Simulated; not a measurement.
The system is Sr2CuO3.

```
CELL_PARAMETERS angstrom
-1.74250 1.95600 6.34400
1.74250 -1.95600 6.34400
1.74250 1.95600 -6.34400
ATOMIC_POSITIONS crystal
Sr 0.85240 0.35240 0.50000
Sr 0.14760 0.64760 0.50000
Cu 0.50000 0.00000 0.50000
O 0.00000 0.00000 0.00000
O 0.65400 0.15400 0.50000
O 0.34600 0.84600 0.50000
```

| Property | Result |
| --- | --- |
| Program | unnamed code |
| Task | relaxation of cell and atoms |
| Functional | BPBE |
| Potentials or basis | built-in PAW |
| Cutoff | 420 eV (not typed: the program's choice for these potentials) |
| k mesh | 10 × 10 × 10 |
| Occupations | fermi-dirac, width 0.05 eV |
| Spin | no spin polarisation |

At the start: volume 14.41 Å³/atom.

Task: Where does the relaxation end?

Result: It ends after 8 steps and the volume is 14.84 Å³/atom (+2.9 %); space group Immm (No. 71, to 0.05 Å).

Step by step:
```tsv
step	energy change (eV)	largest force (eV/Å)	volume (Å³)
1	0.0000	0.1528	86.49
2	-0.0198	0.0376	89.02
3	-0.0206	0.0195	88.95
4	-0.0213	0.0485	88.78
5	-0.0213	0.0054	88.88
6	-0.0295	0.0057	88.88
7	-0.0292	0.0006	89.02
8	-0.0296	0.0006	89.02
```

Final structure:
```cif
data_structure
_symmetry_space_group_name_H-M 'P 1'
_symmetry_Int_Tables_number 1
_cell_length_a 6.8635
_cell_length_b 6.8635
_cell_length_c 6.8635
_cell_angle_alpha 150.085
_cell_angle_beta 146.368
_cell_angle_gamma 45.623
_cell_volume 89.02
loop_
_atom_site_label
_atom_site_type_symbol
_atom_site_fract_x
_atom_site_fract_y
_atom_site_fract_z
_atom_site_occupancy
Sr1 Sr 0.85330 0.35330 0.50000 1
Sr2 Sr 0.14670 0.64670 0.50000 1
Cu1 Cu 0.50000 0.00000 0.50000 1
O1 O 0.00000 0.00000 0.00000 1
O2 O 0.65464 0.15464 0.50000 1
O3 O 0.34536 0.84536 0.50000 1
```

Caveat: the plane-wave basis is chosen anew once the cell has moved, so the energies of steps on either side of that aren't comparable; the pressure holds a Pulay correction of +0.5 GPa for the finite cutoff; the run has no spin polarisation; the PAW data sets come from PBE, with cores solved anew for the run's functional, which leaves a small shift of forces and pressure.

Timing: the BPBE cell relaxation behind this (6 atoms in its input) took 2.3 min on 2 threads of Arm Neoverse V1, with a peak memory of 0.64 GiB. Launch command: `dft run input.yaml --threads 2 --pin off --max-ram 5120MiB --backend cpu --events-out ev --progress --plain --runs-dir out`. The host was shared with other jobs. The program was a development build.
